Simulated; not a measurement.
CuPd:

```
Pd Cu
1.0
     1.51733   -2.19697    0.00000
     1.51733    2.19697    0.00000
     0.00000    0.00000    4.18800
Pd Cu
1 1
Direct
  0.50000 0.50000 0.50000
  0.00000 0.00000 0.00000
```

The cell comes from a database or a generator and needn't be the stable form of this composition.

Program: an electronic-structure code. Alike in all runs: task band structure; potentials or basis all-electron LAPW, scalar-relativistic; no spin polarisation; cell as given; k mesh 11 × 11 × 7; cutoff (eV) 297; smearing fermi-dirac 0.05 eV; basis error allowed 0.001 eV/atom.

Problem. Order these runs on this cell by their pressure, lowest first.
A. level LDA
B. level r2SCAN
C. level PBEsol

Solution. A (-13.8 GPa), C (-8.5 GPa), B (-5.4 GPa).

Time and hardware: 3 timed runs behind this (inputs of 2 atoms) took 34 to 39 s of wall time each, on one thread of Intel Xeon Platinum 8488C (Sapphire Rapids). The hosts were shared, and the program was a development build.
